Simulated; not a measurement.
The system is SrFe2As2.

```
Sr As Fe
1.0
     0.00000    2.78915    6.14825
     2.75875    0.00000    6.14825
     2.75875    2.78915    0.00000
Sr As Fe
1 2 2
Cartesian
  0.0000 0.0000 0.0000
  2.7588 2.7891 7.8550
  2.7588 2.7891 4.4415
  1.3794 1.3946 3.0741
  4.1381 4.1837 9.2224
```

Base run:

* Program: an electronic-structure code
* Functional: PBE
* Potentials or basis: built-in PAW
* Cutoff: 420 eV (not typed: the program's choice for these potentials)
* k mesh: 7 × 7 × 7
* Occupations: fermi-dirac, width 0.05 eV
* Spin: collinear spin, random start
* Starting moments: [0.0, 0.0, 0.0, 0.93, -1.99] μB

Its results: band gap on the k mesh none (metal or under the smearing width); pressure -1.0 GPa; largest force 0.710 eV/Å.

Task: After a change of settings the same cell gave: band gap on the k mesh none (metal or under the smearing width); pressure -5.0 GPa; largest force 1.438 eV/Å. Which change was it?
A. spin from collinear spin, random start to collinear spin, ferrimagnetic start; moments at the start from [0.0, 0.0, 0.0, 0.93, -1.99] to [0.0, 0.0, 0.0, 3.0, -1.5]
B. spin from collinear spin, random start to no spin polarisation
C. spin from collinear spin, random start to collinear spin, antiferromagnetic start; moments at the start from [0.0, 0.0, 0.0, 0.93, -1.99] to [0.0, 0.0, 0.0, 3.0, -3.0]
D. spin from collinear spin, random start to collinear spin, ferromagnetic start; moments at the start from [0.0, 0.0, 0.0, 0.93, -1.99] to [0.0, 0.0, 0.0, 3.0, 3.0]

Result: B.

Caveats: forces of over 1 eV/Å show positions far from the minimum, so gaps and moduli don't describe the material at rest (some runs).

Run times: 5 timed runs behind this (PBE single point; inputs of 5 atoms) needed 8 s to 3.7 min of wall time each (median 54 s), on 2 threads of Arm Neoverse V2. Launch command: `dft run input.yaml --threads 2 --pin off --max-ram 5632MiB --backend cpu --events-out ev --progress --plain --runs-dir out`. The hosts were shared, and the program was a development build.
